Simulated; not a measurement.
## Computed properties of Pb2Au

```yaml
crystal:
  lattice:
    - [-3.66200, 3.66200, 2.82750]
    - [3.66200, -3.66200, 2.82750]
    - [3.66200, 3.66200, -2.82750]
  atoms:
    - { symbol: Pb, position: [0.15800, 0.65800, 0.81600] }
    - { symbol: Pb, position: [0.65800, 0.84200, 0.50000] }
    - { symbol: Pb, position: [0.84200, 0.34200, 0.18400] }
    - { symbol: Pb, position: [0.34200, 0.15800, 0.50000] }
    - { symbol: Au, position: [0.75000, 0.75000, 0.00000] }
    - { symbol: Au, position: [0.25000, 0.25000, 0.00000] }
```

Atom numbers follow the list: Pb1, Pb2, Pb3, Pb4, Au5, Au6.

The cell is COD entry 1510272, as deposited and not checked against the literature; nothing was relaxed. It is an old determination, and later ones may differ.

Spin–orbit coupling is left out, though it moves levels of the heavy atoms by tenths of an eV or more.

All numbers are computed: DFT, PBE, all-electron LAPW, scalar-relativistic; DFT, PBE, PAW with the program's default frozen-core files, scalar-relativistic.

For LAPW: a Γ-centred 7×7×6 k mesh, Fermi–Dirac smearing of 0.08 eV, basis error target 0.5 meV/atom, no spin polarisation; this mesh doesn't keep the crystal's whole symmetry, which leaves small spurious terms. PAW takes a cutoff of 420 eV at this cell. The runs share mesh, smearing and spin set-up. Values come from LAPW unless marked.

* Pressure at this cell: 4.42 GPa
* Band gap: none: bands cross the Fermi level, a metal
* Stress xx, yy, zz (compression positive): 4.36, 4.36, 4.54 GPa
* Largest force: 0.050 eV/Å on Pb1
* Density of states at the Fermi level (0.2 eV bin): 1.98 states/eV per cell
* Löwdin charges (with 0.26 e of the cell spilling out of the atomic basis, so their sizes and signs hang on that basis): Pb1 -0.15, Au5 0.43 e
* Bader charges (from the PAW run): Pb1 +0.29, Au5 -0.58 e
* Volume per atom: 25.28 Å³

Run times: of two timed runs behind this (inputs of 6 atoms), the shorter took 50 s of wall time and the longer 7.9 min, on 2 threads (processor not recorded). The program was a development build.
